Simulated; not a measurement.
# Pressure against volume: HfPt

```xyz
2
Lattice="3.3298 0.0000 0.0000 0.0000 3.3298 0.0000 0.0000 0.0000 3.3298" Properties=species:S:1:pos:R:3 pbc="T T T"
Hf    0.0000    0.0000    0.0000
Pt    1.6649    1.6649    1.6649
```

Structure from Materials Project entry mp-11455 (possibly hypothetical), not relaxed further.

No spin–orbit coupling, which matters for the heavy atoms here.

Levels of theory: DFT, r2SCAN, all-electron LAPW, scalar-relativistic; DFT, r2SCAN, PAW with the program's default frozen-core files, scalar-relativistic.

For LAPW: a Γ-centred 11×11×11 k mesh, Fermi–Dirac smearing of 0.03 eV, basis error target 0.25 meV/atom, no spin polarisation. PAW takes a cutoff of 500 eV at this cell (files made with PBE, cores remade for this functional). The runs share mesh, smearing and spin set-up. Plane-wave (PAW) pressures include the program's estimate of the Pulay term.

The cell above is scaled evenly, with fractional coordinates and shape held.

Question: Estimate the equilibrium volume and bulk modulus that full-potential LAPW gives for this fixed shape.

Answer: V0 = 18.23 Å³/atom, B0 = 194 GPa, B0′ = 4.4, from a third-order Birch–Murnaghan fit to these pressures:
```csv
V/V(cell),V (Å³/atom),"P, LAPW (GPa)","P, PAW (GPa)"
0.9405,17.361,10.62,10.64
0.9700,17.906,3.67,3.69
1.0000,18.459,-2.31,-2.28
1.0300,19.013,-7.38,-7.35
1.0600,19.567,-11.71,-11.68
```

PAW's V0 lies 0.01 % from the all-electron value and its B0 -0.1 %. Symmetry fixes shape and coordinates here, so this is the relaxed modulus.

Time and hardware: 10 timed runs behind this (inputs of 2 atoms) took 5.7 to 36 s of wall time each (median 21 s), on one thread (processor not recorded). Launch command: `dft run input.yaml --threads 1 --pin off --max-ram 2048MiB --backend cpu --events-out ev --progress --plain --runs-dir out`. The program was a development build.
